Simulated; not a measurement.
## How far is PAW off for LaSb?

```
La Sb
1.0
     0.00000    3.24500    3.24500
     3.24500    0.00000    3.24500
     3.24500    3.24500    0.00000
La Sb
1 1
Direct
  0.00000 0.00000 0.00000
  0.46918 0.53082 0.53082
```

Atom numbers follow the list: La1, Sb2.

The conventional cell has a = 4.589 Å, b = 4.589 Å, c = 6.490 Å, α = 90.00°, β = 90.00°, γ = 90.00°. La (atom 1) is surrounded by 6 Sb at 3.05 to 3.44 Å. Sb (atom 2) is surrounded by 6 La at 3.05 to 3.44 Å.

The cell is COD entry 1537613, as deposited and not checked against the literature; nothing was relaxed. The listed cell was then made from it by scaling, straining or moving an atom.

Spin–orbit coupling is left out, though it moves levels of the heavy atoms by tenths of an eV or more.

Levels of theory: DFT, PBE, PAW with the program's default frozen-core files, scalar-relativistic; DFT, PBE, all-electron PAW with datasets made for the crystal, scalar-relativistic; DFT, PBE, all-electron LAPW, scalar-relativistic.

For PAW: a Γ-centred 10×10×10 k mesh, Fermi–Dirac smearing of 0.05 eV, cutoff 420 eV, no spin polarisation. The crystal-made all-electron datasets (AE datasets) take a cutoff of 260 eV at this cell. LAPW targets a basis error of 1 meV/atom. The runs share mesh, smearing and spin set-up. Plane-wave (PAW) pressures include the program's estimate of the Pulay term.

Stress and pressure are positive in compression.

The change that made this cell: atom 2 (Sb) moved by (0.2000, 0.0000, 0.0000) Å.

No spin–orbit coupling: at heavy atoms the gradients can be off by tens of per cent for that reason.

In a metal, gradients converge slowly with the k mesh: the values move by tens of per cent from one mesh to another, at times in sign, so only the comparison on one mesh counts.

| quantity | PAW | AE datasets | LAPW |
| --- | --- | --- | --- |
| pressure (GPa) | 2.11 | 2.13 | 2.13 |
| stress xx (GPa) | 3.81 | 3.83 | 3.83 |
| stress yy (GPa) | 1.26 | 1.28 | 1.28 |
| stress zz (GPa) | 1.26 | 1.28 | 1.28 |
| force on La1, x (eV/Å) | 0.845 | 0.846 | 0.846 |
| force on Sb2, x (eV/Å) | -0.845 | -0.846 | -0.846 |
| field gradient Vzz at La1 (10²¹ V/m²) | -1.27 | -1.29 | – |
| field gradient Vzz at Sb2 (10²¹ V/m²) | -2.17 | -2.15 | – |

Timing: 3 timed runs behind this (inputs of 2 atoms) needed 21 to 52 s of wall time each, on one thread of Arm Neoverse V2. Launch command: `dft run input.yaml --threads 1 --pin off --max-ram 2048MiB --backend cpu --events-out ev --progress --plain --runs-dir out`. The hosts were shared with other jobs. The program was a development build.
